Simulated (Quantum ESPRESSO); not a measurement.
TaSe2 under changes of volume

One of the cells (21.836 Å³/atom); the others are scaled copies at fixed shape and fractional positions:

```xyz
3
Lattice="1.7185 0.9922 6.4033 -1.7185 0.9922 6.4033 0.0000 -1.9844 6.4033" Properties=species:S:1:pos:R:3 pbc="T T T"
Ta    0.0000    0.0000    0.0000
Se    0.0000    0.0000   14.4075
Se    0.0000    0.0000    4.8025
```

Measurements of this composition are mostly on another form, of space group No. 194.

```yaml
Program: Quantum ESPRESSO 7.5
Functional: LDA
Potentials_or_basis: GBRV 1.5 LDA
Cutoff: 762 eV
Density_cutoff: 6095 eV
k_mesh: 9 × 9 × 9
Occupations: fermi-dirac, width 0.05 eV
Spin: no spin polarisation
```

```tsv
volume (Å³/atom)	energy over the lowest point (meV/atom)	pressure (GPa)
20.526	45.15	9.9
20.963	?	?
21.399	7.86	3.9
21.836	0.62	1.4
22.273	0.00	-0.9
22.710	5.34	-3.0
23.146	16.06	-4.9
```

Task: What does the run at 20.963 Å³/atom give?

Result: Energy over the lowest point 22.42 meV/atom; pressure 6.8 GPa.

Worked out: A Birch-Murnaghan fit of order 3 (a polynomial in V^(-2/3)) to the other rows has its minimum at 22.10 Å³/atom with B0 = V·E''(V) = 115 GPa and B' = 4.2 at fixed shape and positions, which overstates the stiffness. It gives 22.42 meV/atom at 20.963 Å³/atom, against the run's 22.42, and -dE/dV = 6.8 GPa, against 6.8.

Energies are extrapolated to zero smearing.

Cost: 7 timed runs behind this (LDA single point; inputs of 3 atoms) took 66 s to 1.9 min of wall time each (median 1.8 min), on 2 MPI ranks of Intel Xeon 6975P-C (Granite Rapids). Launch command: `OMP_NUM_THREADS=1 mpirun -n 2 pw.x -nk 2 -in pw.in > pw.out`. The hosts were shared with other jobs.
